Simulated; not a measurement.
# Te2Au (C2/m): further runs

One crystal, Te2Au, is run at these levels: PBE; tasks: single point.

Program: an electronic-structure code. These are calculated values, not measurements. Logs are shortened: lines on timing, memory, paths and dates and some standing lists are left out, and cuts for length are marked.

### 1 The structure

Symmetry: C2/m, No. 12, monoclinic system. Conventional cell: a = 7.195 Å, b = 4.415 Å, c = 5.070 Å, α = 90.00°, β = 90.04°, γ = 90.00°. Around Au (site symmetry 2/m) lie 6 Te at 2.67 to 2.98 Å. Te (site symmetry m) has 3 Au at 2.67 to 2.98 Å as nearest neighbours.

### 2 Single point, PBE

Contents of input.yaml:

```yaml
crystal:
  lattice:
    - [3.59735, -2.2073, 0.0]
    - [3.59735, 2.2073, 0.0]
    - [-0.0033627501, 0.0, 5.0702988849]
  atoms:
    - { symbol: Au, position: [0.0, 0.0, 0.0] }
    - { symbol: Te, position: [0.31065, 0.31065, 0.71167] }
    - { symbol: Te, position: [0.68935, 0.68935, 0.28833] }
hamiltonian:
  xc: pbe
  pseudopotentials: { kind: paw }
kpoints:
  mp_grid: { grid: [7, 7, 5] }
scf:
  occupations: { method: gaussian, width: 0.02 }
output:
  forces: true
  stress: true
  eigenvalues: true
  write_density: true
  write_potential: true
  elf: true
  volumetric_format: npy
```

Potentials or basis: built-in PAW.

Started as:

```bash
$ dft run input.yaml --threads 2 --pin off --max-ram 5632MiB --backend cpu --events-out ev --progress --plain --runs-dir out
```

What it wrote:

```text
Warning: RAYON_NUM_THREADS=2 ignored (pool sized by the plan → 2); use --threads N
Engine: dft, x86_64-unknown-linux-gnu
Pseudopotentials: kind: paw
Pseudopotential: Au, paw, valence charge 19, recommended cutoff 420 eV (normal), Au.paw
Pseudopotential: Te, paw, valence charge 16, recommended cutoff 420 eV (normal), Te.paw
Functional definition: PBE
  parameter kappa = 0.804
  parameter beta = 0.06672455060314922
  exchange = pbe_x(kappa = kappa, mu = beta*pi^2/3)
  correlation = pbe_c(beta = beta)
Crystal: 3 atoms, lattice volume = 80.521 Å³
Basis set: ecut = 420 eV, 1559 PW (Γ), exchange–correlation on 60×60×72 points (8 copies of the dense FFT grid, shifted against one another)
Bands: 31, of which v1, the nominal top of the filled ones, is band 26 counted from 1 (25 counted from 0)
Symmetry: 4 space group operations
Space group: C2/m (ITA 12), of the structure as read, at distance tolerance 4.3e-5 Å
k-points: 72 of 245
Non-local potential: Au, projectors of the file, l = 0: 3, l = 1: 2, l = 2: 2, l = 3: 1
Non-local potential: Te, projectors of the file, l = 0: 2, l = 1: 2, l = 2: 2, l = 3: 2
PAW form: soft (Blöchl's): semilocal exchange-correlation on the pseudo side does not see the compensation charge
PAW one-centre angular grid: Au, 590 points (default); XC on 64 Gauss nodes
PAW one-centre angular grid: Te, 590 points (default); XC on 64 Gauss nodes
Initial density: superposition of atomic densities (neutral atoms: chi_scale 0, normalization atom), corrected by the library's trained network
Initial wavefunctions: pseudopotential atomic-orbital guess
Functional: x = pbe(κ = 0.804, μ = 0.2195149727645171), c = pbe(β = 0.06672455060314922)
SCF iter   1: F=—  HF=-27109.412019 eV  |F-HF|=—  |Δ(HF+E_count)|=         —  Δρ=1.74e-3  dr2=2.00e-3  ethr=1.77e-3  ⟨swp⟩=7.5  Hψ=10024  notcnv=0
preconditioner: auto → LDOS  [metal: Δε(μ)=0.005 eV  Ē_g=9.269 eV  σ=0.020 eV  W_gap=0.14  n_scr=22 (ndim 8)  ℏωp=19.8 eV  f_vac=0.014  D(μ)=1.13/eV (n_scr^D=2)  β→1.0]
SCF iter   2: F=—  HF=-27109.412714 eV  |F-HF|=—  |Δ(HF+E_count)|=   6.95e-4  Δρ=8.45e-4  dr2=7.79e-4  ethr=3.91e-6  ⟨swp⟩=2.8  Hψ=5105  notcnv=0  defer=89
SCF iter   3: F=—  HF=-27109.412480 eV  |F-HF|=—  |Δ(HF+E_count)|=   2.34e-4  Δρ=2.79e-4  dr2=7.19e-5  ethr=1.53e-6  ⟨swp⟩=2.0  Hψ=3904  notcnv=0  defer=89
SCF iter   4: F=—  HF=-27109.412475 eV  |F-HF|=—  |Δ(HF+E_count)|=   4.48e-6  Δρ=7.08e-5  dr2=3.69e-6  ethr=1.41e-7  ⟨swp⟩=2.0  Hψ=3693  notcnv=0  defer=89
SCF iter   5: F=—  HF=-27109.412477 eV  |F-HF|=—  |Δ(HF+E_count)|=   2.20e-6  Δρ=2.42e-5  dr2=3.61e-7  ethr=7.24e-9  ⟨swp⟩=2.0  Hψ=3693  notcnv=0  defer=89
SCF iter   6: F=-27109.412478 eV  HF=-27109.412478 eV  |F-HF|=2.54e-9  |Δ(HF+E_count)|=   1.32e-7  Δρ=7.50e-6  dr2=4.81e-8  ethr=1.96e-10  ⟨swp⟩=13.4  Hψ=16770  notcnv=0
SCF 1 converged in 6 iterations: F = -27109.412478 eV  dr2 = 4.81e-8
SCF converged after 6 iterations
Free energy (F): -27109.412478 eV
Harris-Foulkes:  -27109.412478 eV  (|F-HF|=2.54e-9)
Internal energy: -27109.412253 eV  (E = F + TS)
E sigma→0 (E₀):  -27109.412365 eV
Entropy (-TS):   -0.000224 eV (-0.075 meV/atom)
Fermi energy:    12.098940 eV
--- Per-component energies (eV) ---
  E_band       = -807.522969
  E_kinetic    = 964.957754
  E_local      = -4720.931187  (includes V_loc(G=0)·N_el)
  E_nonlocal   = -547.950653
  E_hartree    = 2550.175308
  E_xc         = -476.662413
  E_vxc        = -483.589165  (∫ρ·V_xc dr)
  E_paw        = -19030.530734  (= ΣΔE_a)
  E_vpaw       = -1120.361917  (= ΣTr[D̂ρ^β])
  E_aug_tail   = 0.001091  (compensation charges beyond the density's cutoff)
  E_ewald      = -5848.471418
  E_smearing   = -0.000224  (= −TS)
  E_closure    = -0.000000  (closes the sum)
  Σ components = -27109.412478   (vs F -27109.412478, Δ=0.00e0)
--- Forces (eV/Å), atoms counted from 1 ---
  atom   1  Au     0.00000000     0.00000000     0.00000000
  atom   2  Te     0.17763554     0.00000000    -0.20593265
  atom   3  Te    -0.17763554    -0.00000000     0.20593265
  max |Σ_I F_I| component: 2.78e-17 eV/Å
--- Stress (GPa, compression-positive) ---
        3.307658      -0.000000      -1.257380
       -0.000000      -0.844785      -0.000000
       -1.257381      -0.000000       1.715129
  P = ⅓ Tr σ = 1.3927 GPa (13.927 kbar)
--- Band table (eV; the first three rows and the last of 72) ---
  k-point 0: bands = ["-93.8827", "-45.4618", "-45.2615", "-45.2250", "-25.3176", "-25.3055", "-25.2901", "-25.2756", "-25.2747", "-25.2646", "-25.2628", "-25.2606", "-25.2558", "-25.2456", "-1.2888", "2.0250", "5.8128", "6.4112", "6.5017", "7.6381", "7.6834", "8.5729", "11.0334", "11.0792", "12.0572", "12.0944", "12.8967", "14.7710", "15.0740", "16.8384", "19.0914"]
  k-point 1: bands = ["-93.8827", "-45.4618", "-45.2615", "-45.2250", "-25.3163", "-25.3052", "-25.2903", "-25.2768", "-25.2750", "-25.2659", "-25.2627", "-25.2599", "-25.2547", "-25.2461", "-1.0947", "1.4643", "6.2498", "6.5529", "6.5665", "7.6214", "7.6933", "8.6934", "10.6133", "10.9052", "11.9708", "12.5292", "12.6439", "14.7256", "15.9244", "16.6761", "18.3744"]
  k-point 2: bands = ["-93.8827", "-45.4618", "-45.2615", "-45.2250", "-25.3140", "-25.3048", "-25.2907", "-25.2801", "-25.2737", "-25.2678", "-25.2625", "-25.2592", "-25.2531", "-25.2469", "-0.5531", "0.4764", "6.3630", "6.6813", "7.1878", "7.5952", "7.7474", "9.2903", "10.1571", "10.5683", "10.7377", "13.0997", "13.1065", "15.6600", "16.4808", "16.5472", "17.2964"]
  k-point 71: bands = ["-93.8827", "-45.4624", "-45.2618", "-45.2252", "-25.3127", "-25.3036", "-25.2913", "-25.2805", "-25.2705", "-25.2650", "-25.2612", "-25.2603", "-25.2538", "-25.2496", "0.2723", "1.1345", "6.0504", "6.5775", "6.9056", "7.4773", "7.7322", "7.8334", "8.0044", "8.8988", "9.8087", "11.8892", "13.2489", "16.1726", "17.2928", "19.6552", "19.7618"]
```

It took 4.3 s on 2 threads of Intel Xeon Platinum 8488C (Sapphire Rapids), shared host; peak memory 0.5 GiB.

Results:

```yaml
Free_energy: -27109.4125 eV
Pressure: 1.4 GPa
Largest_force: 0.272 eV/Å
Band_gap_on_the_k_mesh: none (metal or under the smearing width)
```

Forces in eV/Å, atoms in the order of the input:
```
Au   0.000  0.000  0.000
Te   0.178  0.000 -0.206
Te  -0.178  0.000  0.206
```

Levels at points of the mesh, in eV from the Fermi level:
```csv
k point,band 21,band 22,band 23,band 24,band 25,band 26,band 27,band 28,band 29,band 30
"(0.00, 0.00, 0.00)",-4.42,-3.53,-1.07,-1.02,-0.04,0.00,0.80,2.67,2.98,4.74
```

The run has no spin-orbit coupling, so splittings on Au, Te are missing.

### 3 Single point, PBE

input.yaml, as its differences from that of step 2:

```diff
@@ -15,3 +15,3 @@
 scf:
-  occupations: { method: gaussian, width: 0.02 }
+  occupations: { method: gaussian, width: 0.021 }
 output:
```

Potentials or basis: built-in PAW.

Started as:

```bash
$ dft run input.yaml --threads 2 --pin off --max-ram 5632MiB --backend cpu --events-out ev --progress --plain --runs-dir out
```

Wall time 4.5 s (2 threads of Intel Xeon Platinum 8488C (Sapphire Rapids), shared host); peak memory 0.5 GiB.

It converged, with:

- Free energy: -27109.4125 eV
- Pressure: 1.4 GPa
- Largest force: 0.272 eV/Å
- Band gap on the k mesh: none (metal or under the smearing width)

Forces in eV/Å, atoms in the order of the input:
```
Au   0.000  0.000  0.000
Te   0.178  0.000 -0.206
Te  -0.178  0.000  0.206
```

Stress tensor (GPa, compression positive):
```
 3.31  0.00 -1.26
 0.00 -0.84  0.00
-1.26  0.00  1.72
```

Levels at points of the mesh, in eV from the Fermi level:
| k point | band 21 | band 22 | band 23 | band 24 | band 25 | band 26 | band 27 | band 28 | band 29 | band 30 |
| --- | --- | --- | --- | --- | --- | --- | --- | --- | --- | --- |
| (0.00, 0.00, 0.00) | -4.42 | -3.53 | -1.07 | -1.02 | -0.04 | 0.00 | 0.80 | 2.67 | 2.98 | 4.74 |

The run has no spin-orbit coupling, so splittings on Au, Te are missing.

### 4 Single point, PBE

input.yaml, as its differences from that of step 3:

```diff
@@ -15,3 +15,3 @@
 scf:
-  occupations: { method: gaussian, width: 0.021 }
+  occupations: { method: gaussian, width: 0.022 }
 output:
@@ -20,5 +20 @@
   eigenvalues: true
-  write_density: true
-  write_potential: true
-  elf: true
-  volumetric_format: npy
```

Started as:

```bash
$ dft run input.yaml --threads 2 --pin off --max-ram 5632MiB --backend cpu --events-out ev --progress --plain --runs-dir out
```

It took 3 s on 2 threads of Intel Xeon Platinum 8488C (Sapphire Rapids), shared host; peak memory 0.49 GiB.

The run converged. Its results:

* Free energy: -27109.4125 eV
* Pressure: 1.4 GPa
* Largest force: 0.271 eV/Å
* Band gap on the k mesh: none (metal or under the smearing width)

Forces on the atoms (eV/Å):
```
Au   0.000  0.000  0.000
Te   0.177  0.000 -0.206
Te  -0.177  0.000  0.206
```

Stress tensor (GPa, compression positive):
```
 3.31  0.00 -1.26
 0.00 -0.84  0.00
-1.26  0.00  1.72
```

Levels at points of the mesh, in eV from the Fermi level:
| k point | band 23 | band 24 | band 25 | band 26 | band 27 | band 28 |
| --- | --- | --- | --- | --- | --- | --- |
| (0.00, 0.00, 0.00) | -1.07 | -1.02 | -0.04 | 0.00 | 0.80 | 2.67 |

Spin-orbit coupling is left out, which matters for the levels of Au, Te.

### 5 The runs side by side

```csv
smearing,gap on the mesh (eV),pressure (GPa),largest force (eV/Å)
gaussian 0.02 eV,none,1.4,0.27
gaussian 0.021 eV,none,1.4,0.27
gaussian 0.022 eV,none,1.4,0.27
```

Alike in all rows: task single point; level PBE; potentials or basis built-in PAW; no spin polarisation; cell as given; k mesh 7 × 7 × 5; cutoff (eV) 420.

Every run on the cell as given and a fine mesh finds a metal.

Absolute energies hang on the potentials; compare differences alone.
